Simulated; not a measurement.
# EuRhSi3 (I4mm): the equilibrium volume, part 2 of 2

Aim: the volume at which the pressure of EuRhSi3 (I4mm) vanishes.

DFT PBE, scalar-relativistic, plane waves, PAW.

## Step 3: Relaxing cell and atoms

The input, input.yaml:

```yaml
crystal:
  lattice:
    - [-2.11240721, 2.11240721, 4.95889802]
    - [2.11240721, -2.11240721, 4.95889802]
    - [2.11240721, 2.11240721, -4.95889802]
  atoms:
    - { symbol: Eu, position: [0.00259522, 0.00259522, 0.0], spin: 7.26 }
    - { symbol: Rh, position: [0.65464475, 0.65464475, 0.0] }
    - { symbol: Si, position: [0.41406473, 0.41406473, 0.0] }
    - { symbol: Si, position: [0.26334815, 0.76334815, 0.5] }
    - { symbol: Si, position: [0.76334815, 0.26334815, 0.5] }
basis:
  ecutwfc: 420
kpoints:
  mp_grid: { grid: [10, 10, 10] }
hamiltonian:
  xc: pbe
scf:
  occupations: { method: gaussian, width: 0.05 }
  lower_state_search: "off"
output:
  forces: true
  stress: true
  eigenvalues: true
  populations: true
  hubbard: { sites: [{ species: Eu, l: f }] }
magnetization:
  spin_polarized: true
relax:
  adjacent_minimum: "off"
  f_tol: 0.005
  max_steps: 80
  cell: { stress_tol: 0.05 }
```

Run with:

```sh
dft run input.yaml --threads 8 --pin off --max-ram 14336MiB --backend cpu --events-out ev --progress --plain --runs-dir out
```

What it wrote:

```text
Warning: RAYON_NUM_THREADS=8 ignored (pool sized by the plan → 8); use --threads N
Eu: projections on atomic orbitals take those of the free atom [Kr 4d10] 4f7 5s2 5p6 5d0 6s2, of charge +0.00 (hamiltonian.pseudopotentials.projection_atoms); the dataset's partial waves leave at most 1.0e-3 of an orbital's norm unspanned inside its sphere
Engine: dft, aarch64-unknown-linux-gnu
Pseudopotentials: kind: paw
Pseudopotential: Eu, paw, valence charge 17, recommended cutoff 420 eV (normal), Eu.paw
Pseudopotential: Rh, paw, valence charge 17, recommended cutoff 420 eV (normal), Rh.paw
Pseudopotential: Si, paw, valence charge 4, recommended cutoff 420 eV (normal), Si.paw
Functional definition: PBE
  parameter kappa = 0.804
  parameter beta = 0.06672455060314922
  exchange = pbe_x(kappa = kappa, mu = beta*pi^2/3)
  correlation = pbe_c(beta = beta)
Crystal: 5 atoms, lattice volume = 88.512 Å³
Basis set: ecut = 420 eV, 1693 PW (Γ), exchange–correlation on 80×80×80 points (8 copies of the dense FFT grid, shifted against one another)
Bands: 32, of which v1, the nominal top of the filled ones, is band 23 counted from 1 (22 counted from 0)
Symmetry: 8 space group operations
Space group: I4mm (ITA 107), of the structure as read, at distance tolerance 4.5e-5 Å
Magnetic group: BNS 107.227 (UNI 887), of the structure as read, at distance tolerance 4.5e-5 Å
k-points: 102 of 1000 (time reversal used)
Non-local potential: Eu, projectors of the file, l = 0: 3, l = 1: 2, l = 2: 2, l = 3: 3
Non-local potential: Rh, projectors of the file, l = 0: 3, l = 1: 2, l = 2: 2, l = 3: 1
Non-local potential: Si, projectors of the file, l = 0: 2, l = 1: 2, l = 2: 2
PAW form: soft (Blöchl's): semilocal exchange-correlation on the pseudo side does not see the compensation charge
PAW one-centre angular grid: Eu, 590 points (default); XC on 64 Gauss nodes
PAW one-centre angular grid: Rh, 590 points (default); XC on 64 Gauss nodes
PAW one-centre angular grid: Si, 110 points (default); XC on 64 Gauss nodes
Initial density: superposition of atomic densities (chi_scale 0.1, normalization cell)
Starting moments: Σ|m| = 7.26 μB on 1 of 5 sites
Initial wavefunctions: pseudopotential atomic-orbital guess
Functional: x = pbe(κ = 0.804, μ = 0.2195149727645171), c = pbe(β = 0.06672455060314922)
SCF iter   1: F=—  HF=-17078.857081 eV  |F-HF|=—  |Δ(HF+E_count)|=         —  Δρ=2.05e-1 (↑2.05e-1 ↓1.61e-1)  dr2=7.24e0  dr2_m=2.62e1  M=7.129 μB ∫|m|=7.414 μB  β_m=1.00  ethr=3.10e-3  ⟨swp⟩=6.6  Hψ=29195  notcnv=0
preconditioner: auto → Kerker (q_TF=auto, 2.446 Å⁻¹)  [metal: Δε(μ)=0.007 eV  Ē_g=8.464 eV  σ=0.050 eV  W_gap=0.08  n_scr=22 (ndim 8)  ℏωp=23.7 eV  f_vac=0.000  D(μ)=2.26/eV (n_scr^D=14)]
spin=Collinear: Kerker preconditioning applied to the charge; magnetization (m = ρ↑ − ρ↓) channel mixes plain (no charge-response kernel on spin).
SCF iter   2: F=—  HF=-17072.562112 eV  |F-HF|=—  |Δ(HF+E_count)|=    6.29e0  Δρ=3.76e-2 (↑3.76e-2 ↓2.08e-2)  dr2=2.81e0  dr2_m=1.24e-1  M=6.294 μB ∫|m|=6.560 μB  β_m=0.30  ethr=3.10e-3  ⟨swp⟩=3.4  Hψ=16941  notcnv=0  defer=270
SCF iter   3: F=—  HF=-17076.262350 eV  |F-HF|=—  |Δ(HF+E_count)|=    3.70e0  Δρ=5.07e-2 (↑5.07e-2 ↓1.43e-2)  dr2=1.81e0  dr2_m=6.82e-1  M=6.928 μB ∫|m|=7.190 μB  β_m=1.00  ethr=3.10e-3  ⟨swp⟩=2.8  Hψ=13270  notcnv=0  defer=263
SCF iter   4: F=—  HF=-17078.260985 eV  |F-HF|=—  |Δ(HF+E_count)|=    2.00e0  Δρ=1.76e-2 (↑1.76e-2 ↓8.62e-3)  dr2=4.70e-1  dr2_m=3.84e-2  M=6.814 μB ∫|m|=7.003 μB  β_m=1.00  ethr=3.10e-3  ⟨swp⟩=2.8  Hψ=12665  notcnv=0  defer=277
SCF iter   5: F=—  HF=-17079.763836 eV  |F-HF|=—  |Δ(HF+E_count)|=    1.50e0  Δρ=1.11e-1 (↑1.11e-1 ↓8.69e-3)  dr2=1.18e1  dr2_m=2.52e0  M=5.703 μB ∫|m|=5.934 μB  β_m=0.30  ethr=1.02e-3  ⟨swp⟩=3.7  Hψ=15845  notcnv=0  defer=434
SCF iter   6: F=—  HF=-17079.827771 eV  |F-HF|=—  |Δ(HF+E_count)|=   6.39e-2  Δρ=2.29e-2 (↑2.29e-2 ↓9.67e-3)  dr2=1.67e-1  dr2_m=2.12e-1  M=6.782 μB ∫|m|=6.956 μB  β_m=1.00  ethr=1.02e-3  ⟨swp⟩=3.9  Hψ=16348  notcnv=0  defer=287
SCF iter   7: F=—  HF=-17080.007811 eV  |F-HF|=—  |Δ(HF+E_count)|=   1.80e-1  Δρ=5.87e-3 (↑5.87e-3 ↓1.53e-3)  dr2=4.14e-2  dr2_m=5.26e-3  M=6.744 μB ∫|m|=6.920 μB  β_m=1.00  ethr=3.62e-4  ⟨swp⟩=3.0  Hψ=9720  notcnv=0  defer=290
SCF iter   8: F=—  HF=-17080.255214 eV  |F-HF|=—  |Δ(HF+E_count)|=   2.47e-1  Δρ=6.73e-3 (↑6.73e-3 ↓1.11e-3)  dr2=3.41e-2  dr2_m=1.16e-2  M=6.630 μB ∫|m|=6.827 μB  β_m=0.30  ethr=8.99e-5  ⟨swp⟩=3.2  Hψ=12971  notcnv=0  defer=299
Mixer restart at iter 8: flushing history
spin-set hold released at iteration 8 (site moments contracting): the magnetisation degrees of freedom join the quasi-Newton model from the next iteration; the mixer history was flushed
SCF iter   9: F=—  HF=-17080.369178 eV  |F-HF|=—  |Δ(HF+E_count)|=   1.14e-1  Δρ=1.03e-2 (↑1.03e-2 ↓1.41e-3)  dr2=1.18e-1  dr2_m=1.82e-2  M=6.782 μB ∫|m|=6.957 μB  β_m=0.65  ethr=7.42e-5  ⟨swp⟩=2.6  Hψ=11073  notcnv=0  defer=307
SCF iter  10: F=—  HF=-17080.528643 eV  |F-HF|=—  |Δ(HF+E_count)|=   1.59e-1  Δρ=4.19e-2 (↑4.19e-2 ↓3.42e-3)  dr2=1.62e0  dr2_m=3.72e-1  M=6.337 μB ∫|m|=6.530 μB  β_m=0.31  ethr=7.42e-5  ⟨swp⟩=3.9  Hψ=15351  notcnv=0  defer=374  recentre
SCF iter  11: F=—  HF=-17080.453618 eV  |F-HF|=—  |Δ(HF+E_count)|=   7.50e-2  Δρ=1.41e-3 (↑1.41e-3 ↓7.43e-4)  dr2=3.73e-3  dr2_m=2.19e-4  M=6.710 μB ∫|m|=6.887 μB  β_m=0.42  ethr=7.42e-5  ⟨swp⟩=3.5  Hψ=13396  notcnv=0  defer=374
SCF iter  12: F=—  HF=-17080.465827 eV  |F-HF|=—  |Δ(HF+E_count)|=   1.22e-2  Δρ=1.14e-3 (↑1.14e-3 ↓3.79e-4)  dr2=5.49e-4  dr2_m=4.52e-4  M=6.685 μB ∫|m|=6.867 μB  β_m=0.71  ethr=8.12e-6  ⟨swp⟩=2.9  Hψ=12496  notcnv=0  defer=363
SCF iter  13: F=—  HF=-17080.465880 eV  |F-HF|=—  |Δ(HF+E_count)|=   5.34e-5  Δρ=4.14e-4 (↑4.14e-4 ↓1.00e-4)  dr2=1.43e-4  dr2_m=4.52e-5  M=6.689 μB ∫|m|=6.872 μB  β_m=0.83  ethr=1.19e-6  ⟨swp⟩=2.0  Hψ=7236  notcnv=0  defer=355
SCF iter  14: F=—  HF=-17080.465892 eV  |F-HF|=—  |Δ(HF+E_count)|=   1.21e-5  Δρ=5.29e-4 (↑5.29e-4 ↓4.48e-5)  dr2=2.59e-4  dr2_m=5.83e-5  M=6.687 μB ∫|m|=6.870 μB  β_m=0.76  ethr=3.10e-7  ⟨swp⟩=1.7  Hψ=7376  notcnv=0  defer=355
SCF iter  15: F=—  HF=-17080.465883 eV  |F-HF|=—  |Δ(HF+E_count)|=   8.85e-6  Δρ=3.43e-4 (↑3.43e-4 ↓2.77e-5)  dr2=1.21e-4  dr2_m=2.33e-5  M=6.689 μB ∫|m|=6.872 μB  β_m=0.88  ethr=3.10e-7  ⟨swp⟩=1.0  Hψ=6177  notcnv=0  defer=355
SCF iter  16: F=—  HF=-17080.465876 eV  |F-HF|=—  |Δ(HF+E_count)|=   7.25e-6  Δρ=3.45e-5 (↑3.45e-5 ↓3.91e-6)  dr2=1.35e-6  dr2_m=2.43e-7  M=6.692 μB ∫|m|=6.874 μB  β_m=0.72  ethr=2.63e-7  ⟨swp⟩=1.0  Hψ=6176  notcnv=0  defer=355
SCF iter  17: F=—  HF=-17080.465880 eV  |F-HF|=—  |Δ(HF+E_count)|=   4.07e-6  Δρ=6.71e-6 (↑6.71e-6 ↓3.11e-6)  dr2=5.12e-8  dr2_m=9.57e-9  M=6.692 μB ∫|m|=6.874 μB  β_m=0.86  ethr=2.17e-10  ⟨swp⟩=11.7  Hψ=32226  notcnv=0
iter 18 did not close the SCF: its close was put off until two iterations running show no level that it waits for move by more than its bar (scf_convergence_deferred on its scf_iter line)
SCF iter  18: F=-17080.465880 eV  HF=-17080.465880 eV  |F-HF|=3.42e-10  |Δ(HF+E_count)|=   4.03e-9  Δρ=1.24e-6 (↑1.24e-6 ↓8.48e-7)  dr2=2.37e-9  dr2_m=3.86e-10  M=6.692 μB ∫|m|=6.874 μB  β_m=0.84  ethr=1.11e-10  ⟨swp⟩=3.0  Hψ=18092  notcnv=0
SCF iter  19: F=-17080.465880 eV  HF=-17080.465880 eV  |F-HF|=1.64e-10  |Δ(HF+E_count)|=  2.87e-10  Δρ=3.41e-7 (↑3.41e-7 ↓2.78e-7)  dr2=4.89e-10  dr2_m=1.20e-11  M=6.692 μB ∫|m|=6.874 μB  ethr=5.15e-12  ⟨swp⟩=1.4  Hψ=17845  notcnv=0
SCF 1 converged in 19 iterations: F = -17080.465880 eV  dr2 = 4.89e-10
relax step   1: F+E_penalty+E_count = -17080.46588018 eV  Δ(F+E_penalty+E_count) = +0.000e0 eV  max|allowed force component| = 7.757e-2 eV/Å  Δτ_max = 0.0000 Å  P = -0.509 GPa  Ω = 88.512 Å³  (19 SCF iters, dr2 threshold 1.00e-7 eV, accepted)
[... 18 lines left out ...]
relax step   2: F+E_penalty+E_count = -17080.46707364 eV  Δ(F+E_penalty+E_count) = -1.193e-3 eV  max|allowed force component| = 6.178e-2 eV/Å  Δτ_max = 0.0178 Å  P = +0.010 GPa  Ω = 88.092 Å³  energy of the carried Pulay correction = +1.589e-4 eV  (9 SCF iters, dr2 threshold 5.00e-7 eV, accepted)
[... 13 lines left out ...]
relax step   3: F+E_penalty+E_count = -17080.46745770 eV  Δ(F+E_penalty+E_count) = -3.841e-4 eV  max|allowed force component| = 6.437e-3 eV/Å  Δτ_max = 0.0076 Å  P = +0.030 GPa  Ω = 88.063 Å³  energy of the carried Pulay correction = +1.699e-4 eV  (8 SCF iters, dr2 threshold 2.39e-7 eV, accepted)
[... 11 lines left out ...]
relax step   4: F+E_penalty+E_count = -17080.46745429 eV  Δ(F+E_penalty+E_count) = +3.404e-6 eV  max|allowed force component| = 2.864e-3 eV/Å  Δτ_max = 0.0003 Å  P = +0.001 GPa  Ω = 88.087 Å³  energy of the carried Pulay correction = +1.608e-4 eV  (6 SCF iters, dr2 threshold 2.59e-9 eV, accepted)
[... 12 lines left out ...]
relax step   5: F+E_penalty+E_count = -17080.46730634 eV  Δ(F+E_penalty+E_count) = +1.480e-4 eV  max|allowed force component| = 2.844e-3 eV/Å  Δτ_max = 0.0000 Å  P = +0.000 GPa  Ω = 88.087 Å³  stress off target by 5.82e-3 GPa  SCF on the basis re-selected at this cell (its energy is not comparable with the rows above)  (7 SCF iters)
basis re-selected at this cell: Δ(F+E_penalty+E_count) = +1.480e-4 eV, ΔP = -0.000 GPa vs the last step (what re-selecting the basis moved, of the pressure what is left beyond the Pulay correction that the steps carried, after the strain that the cell walked since its last selection, with what the two solves' SCF thresholds leave and, on support functions, any second-order correction that the steps lacked; it is no measure of the basis error at this ecutwfc). This SCF's stress stands 5.82e-3 GPa from its target on what of the cell is left free (relax.cell.stress_tol is 5.00e-2 GPa) and its largest allowed force component is 2.84e-3 eV/Å (relax.f_tol is 5.00e-3 eV/Å): within both
SCF converged after 7 iterations
Magnetization: 6.6843 μB (26.3422 up, 19.6578 down)
Absolute magnetization: 6.8705 μB (∫|ρ↑−ρ↓|, with the PAW one-centre terms)
Spin contamination: 0.1364 ħ² per cell (⟨S²⟩ above its minimum at these occupations)
Per-site moments (μB) at R_I (Å): [(6.596586225171289, 1.2807047453603182), (-0.018067979842784895, 0.9776329208217083), (-0.011056579999334406, 0.9797290188465465), (-0.016094225993416034, 0.9776329208217083), (-0.01609422599341594, 0.9776329208217083)]
Free energy (F): -17080.467306 eV
Harris-Foulkes:  -17080.467306 eV  (|F-HF|=4.37e-11)
Internal energy: -17080.463464 eV  (E = F + TS)
E sigma→0 (E₀):  -17080.465385 eV
Entropy (-TS):   -0.003842 eV (-0.768 meV/atom)
Fermi energy:    12.833807 eV
--- Per-component energies (eV) ---
  E_band       = -137.774364
  E_kinetic    = 1058.771928
  E_local      = -4582.718896  (includes V_loc(G=0)·N_el)
  E_nonlocal   = 888.696962
  E_hartree    = 1809.489930
  E_xc         = -572.437560
  E_vxc        = -631.919605  (∫ρ·V_xc dr)
  E_paw        = -11504.924763  (= ΣΔE_a)
  E_vpaw       = -489.585309  (= ΣTr[D̂ρ^β])
  E_aug_tail   = 0.000931  (compensation charges beyond the density's cutoff)
  E_ewald      = -4177.341995
  E_smearing   = -0.003842  (= −TS)
  E_closure    = 0.000000  (closes the sum)
  Σ components = -17080.467306   (vs F -17080.467306, Δ=0.00e0)
--- Forces (eV/Å), atoms counted from 1 ---
  atom   1  Eu    -0.00000000     0.00000000    -0.00048702
  atom   2  Rh    -0.00000000     0.00000000    -0.00088497
  atom   3  Si     0.00000000    -0.00000000     0.00284438
  atom   4  Si    -0.00000000     0.00000000    -0.00073586
  atom   5  Si     0.00000000    -0.00000000    -0.00073586
  max |Σ_I F_I| component: 6.57e-7 eV/Å
--- Stress (GPa, compression-positive) ---
        0.003151       0.000000       0.000000
        0.000000       0.003151      -0.000000
        0.000000      -0.000000      -0.005819
  P = ⅓ Tr σ = 0.0002 GPa (0.002 kbar)
--- Band table (eV; the first three rows and the last of 204) ---
  k-point 0 ↑: bands = ["-65.7302", "-33.6689", "-33.6689", "-33.6632", "-28.1637", "-6.9767", "-6.8523", "-6.8523", "1.2087", "6.4423", "6.7418", "8.0064", "8.0064", "9.2329", "10.0291", "10.0649", "10.3910", "11.3736", "11.3736", "12.3048", "12.3048", "12.4938", "12.4938", "12.5354", "12.6146", "12.6385", "13.8784", "13.8784", "13.8814", "14.8017", "16.1610", "17.2757"]
[... 3 lines left out ...]
--- Relaxed structure (4 steps of the walk, 4 accepted, 1 SCFs on fresh bases) ---
  F+E_penalty+E_count = -17080.46730634 eV   max|allowed force component| = 2.844e-3 eV/Å   (the final SCF, on the basis selected at the relaxed cell)
  cell:  # Å, volume = 88.0870 Å³
    - [-2.1093250681429563, 2.1093250681429563, 4.94953988537504]
    - [2.1093250681429563, -2.1093250681429563, 4.94953988537504]
    - [2.1093250681429563, 2.1093250681429563, -4.94953988537504]
  atoms:
    - { symbol: Eu, position: [0.001538255546322592, 0.001538255546322592, 2.0981533110128048e-34] }
    - { symbol: Rh, position: [0.654516728583544, 0.654516728583544, -2.5103812556577887e-34] }
    - { symbol: Si, position: [0.4145852696243811, 0.4145852696243811, -1.731283860774023e-33] }
    - { symbol: Si, position: [0.2636803731228763, 0.7636803731228763, 0.5] }
    - { symbol: Si, position: [0.7636803731228763, 0.2636803731228763, 0.5] }
--- Löwdin populations: 5 sites ---
  site symbol       q [e]    m [muB]
     0     Eu     17.1809     6.7925
     1     Rh     16.8398    -0.0207
     2     Si      3.9325    -0.0300
     3     Si      3.8828    -0.0311
     4     Si      3.8828    -0.0311
  spilling = 0.006114 (of n_electrons = 46.000000)
--- Occupation matrices: 1 shell (Löwdin-built; ε = 2.00e-2, provisional) ---
  Eu0 f_4F: site group C4v (4mm)
  Eu0 f_4F up     Tr n = 6.6841  λ = 0.918 0.947 0.949 0.949 0.955 0.984 0.984  [z3 1.00 A1(1.00) | 4× z(x2-y2) 0.25 E(0.50) | 2× xz2 0.47 E(1.00)]
  Eu0 f_4F dn     Tr n = 0.0505  λ = 0.004 0.004 0.007 0.008 0.008 0.009 0.010  [7× z3 0.14 E(0.57)]
  Tr n, λ and their labels are of the run-group-symmetrised matrices; stabiliser: 8 of 16 elements of G0×{1,Θ} (closed), max defect 3.9e-15 at τ = 4.2e-3
```

It took 56 s on 8 threads of Arm Neoverse V2, shared host; peak memory 0.83 GiB.

Step by step:

```
step  energy from step 1 (meV/atom)  largest force component (eV/Å)  pressure (GPa)  volume (Å³/atom)
   1                            0.0                           0.078           -0.51            17.702
   2                           -0.2                           0.062            0.01            17.618
   3                           -0.3                           0.006            0.03            17.613
   4                           -0.3                           0.003            0.00            17.617
   5                           -0.3                           0.003            0.00            17.617
```

Step 1 is the start. Step 5 repeats the geometry before it on a plane-wave basis chosen anew for the final cell, which leaves the energy as it was. The run keeps the 8 symmetry operations that it found, so it can't reach a distortion that breaks them.

Result: volume 17.617 Å³/atom, pressure 0.00 GPa, no gap, moments in the atoms' spheres Eu 6.60 μB.

## Step 4: The cell, before and after

The cell before and after:

| cell as typed | before | after | change |
| --- | --- | --- | --- |
| a (Å) | 5.789 | 5.779 | -0.2 % |
| b (Å) | 5.789 | 5.779 | -0.2 % |
| c (Å) | 5.789 | 5.779 | -0.2 % |
| α (°) | 137.20 | 137.18 | -0.01° |
| β (°) | 137.20 | 137.18 | -0.01° |
| γ (°) | 62.13 | 62.15 | +0.02° |
| volume (Å³/atom) | 17.702 | 17.617 | -0.5 % |
| shortest distance (Å) | 2.372 | 2.370 | -0.1 % |
| space group | I4mm | I4mm | same |

## Step 5: Summary of results

What follows sums up all 2 parts. Changes of volume or cell count from the first structure of part 1.

| quantity | value |
| --- | --- |
| volume | 17.617 Å³/atom |
| pressure | 0.00 GPa |
| conventional cell | a = 4.219 Å, b = 4.219 Å, c = 9.899 Å, α = 90.00°, β = 90.00°, γ = 90.00° |
| gap on the mesh | none (metal) |
| spin moments in spheres | Eu 6.60 μB |

From the first run shown, the volume went from 17.70 to 17.62 Å³/atom (-0.5 %) in 2 runs, where the pressure is zero within 0.01 GPa. No U acts on the 4f shell, so its levels can lie too near the Fermi level. Spin–orbit coupling is left out, though the cell holds Eu; it splits the 4f levels.
